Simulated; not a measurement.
Runs of the program on YSi. Symmetry: Cmcm, No. 63, orthorhombic system. The conventional cell has a = 4.287 Å, b = 10.568 Å, c = 3.834 Å, α = 90.00°, β = 90.00°, γ = 90.00°. Y (site symmetry m2m) has 7 Si at 2.96 to 3.13 Å as nearest neighbours. Si (site symmetry m2m) has 2 Si at 2.49 Å as nearest neighbours. The cell is a database's computed one.

```csv
task,level,spin,U,cell,cutoff (eV),hubbard projectors,double counting,points for each segment of the path,gap on the mesh (eV),pressure (GPa),relaxed volume (Å³/atom),largest force (eV/Å)
relaxation of cell and atoms,r2SCAN+D3(BJ),off,-,relaxed,500,-,-,-,-,0.0,21.41,0.01
relaxation of cell and atoms,r2SCAN+U,off,Y d U = 6.2 eV,relaxed,500,ortho-atomic (the default),fll (the default),-,-,0.0,25.18,-
relaxation of cell and atoms,LDA+U,off,Y d U = 8 eV,relaxed,420,ortho-atomic (the default),fll (the default),-,-,0.0,25.48,-
band structure,PBEsol,"SOC, no magnetisation",-,as given,420,-,-,14,none,(a),-,(b)
relaxation of cell and atoms,RPBE,off,-,relaxed,420,-,-,-,none,0.0,22.18,-
```

Alike in all rows: potentials or basis built-in PAW; k mesh 7 × 7 × 7; smearing fermi-dirac 0.05 eV.

Problem. Estimate the missing entries.

Solution. (a) -2.7; (b) 0.07.

Caveats: the PAW data sets come from PBE, with cores solved anew for the run's functional, which leaves a small shift of forces and pressure; the plane-wave basis is chosen anew once the cell has moved, so the energies of steps on either side of that aren't comparable (some runs); the volume moved by over 15 % (some runs); the U is typed as a test and isn't derived for this compound (some runs); the dispersion damping was fitted for another functional or another form of the correction (some runs).

A k mesh can miss the band edges, and rows without SOC leave out spin-orbit coupling on Y.

A gap of «none» marks a metal or a gap under the smearing width.

Runs at the PBE level aren't shown here.

Wall time of the runs with 4 atoms in the input: RPBE cell relaxation, 15 s; r2SCAN+D3(BJ) cell relaxation, 31 s; LDA+U cell relaxation, 34 s; PBEsol band structure with spin-orbit coupling, 46 s; r2SCAN+U cell relaxation, 73 s. They ran on 2 threads of Arm Neoverse V2. Launch command: `dft run input.yaml --threads 2 --pin off --max-ram 5120MiB --backend cpu --events-out ev --progress --plain --runs-dir out`. The times give a sense of scale, and aren't a controlled comparison. The hosts were shared with other jobs. The program was a development build.
